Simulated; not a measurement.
# Calculated electric field gradients for VBiPbO5

The cell is a Materials Project structure (computed, not necessarily an observed phase).

```cif
data_VBiPbO5
_symmetry_space_group_name_H-M 'C2/m'
_symmetry_Int_Tables_number 12
_cell_length_a 13.4238
_cell_length_b 5.6557
_cell_length_c 7.2837
_cell_angle_alpha 90.000
_cell_angle_beta 111.455
_cell_angle_gamma 90.000
loop_
_atom_site_label
_atom_site_type_symbol
_atom_site_symmetry_multiplicity
_atom_site_Wyckoff_symbol
_atom_site_fract_x
_atom_site_fract_y
_atom_site_fract_z
V V 4 i 0.8343 0.0000 0.3520
Bi Bi 4 i 0.4871 0.0000 0.7497
Pb Pb 4 i 0.8423 0.0000 0.8875
O7 O 4 g 0.5000 0.2369 0.0000
O9 O 4 i 0.3044 0.0000 0.7141
O11 O 8 j 0.6344 0.7494 0.7594
O13 O 4 i 0.1002 0.0000 0.3932
```

One atom of each set is listed; the run and its k-mesh use a cell of 16 atoms with edges of 7.28, 7.28, 7.28 Å.

All values are calculated (DFT, PBE, plane waves and PAW, scalar-relativistic, 420 eV cutoff, Γ-centred 4×4×3 k-points, Fermi–Dirac smearing 0.02 eV), not measured.

V_zz is the principal component of the electric field gradient with the largest magnitude, η = (V_xx − V_yy)/V_zz and C_Q = eQV_zz/h. ν_Q = 3|C_Q|/[2I(2I − 1)].

V-51: I = 7/2, Q = -52.00 mb; Bi-209: I = 9/2, Q = -516.0 mb; 17O: I = 5/2, Q = -25.58 mb. Quadrupole moments are those of Pyykkö's year-2017 table.

Task: Give the quadrupolar parameters of the distinct sites.

Result: 

```tsv
site	atoms	first shell	C_Q (MHz)	η	ν_Q (MHz)
V	2	4 O at 1.74–1.75 Å	3.16	0.16	0.225
Bi	2	5 O at 2.22–2.41 Å	570	0.32	23.8
O7	2	2 Bi at 2.22 Å, 2 Pb at 2.47 Å	-2.73	0.69	0.409
O9	2	1 V at 1.74 Å; also 1 Bi at 2.37 Å, 2 Pb at 3.06 Å	-2.22	0.52	0.333
O11	4	1 V at 1.75 Å; also 1 Bi at 2.41 Å, 2 Pb at 2.85–2.96 Å	-1.86	0.31	0.279
O13	2	1 V at 1.74 Å; also 1 Pb at 2.44 Å, 2 Bi at 3.09 Å	-1.18	0.78	0.177
```

At O9 V_zz points along its bond to V (within 6°).

Pb has no stable isotope with a ground-state quadrupole moment in the table, so these sites are left out.

The largest force is 0.8 eV/Å, so the atoms aren't at the calculated equilibrium and relaxing them would move these values. Spin–orbit coupling is left out, which by the program's warning shifts gradients at and beside Bi by some per cent, and by up to a factor of two.

The run took 44 s of wall time (44 s of CPU time) and 0.81 GiB at its peak, on 1 thread of Arm Neoverse V1 (aarch64; 8 cores open to the job, memory cap 2.5 GiB, no GPU), a shared host with a load of 0.5 a core.
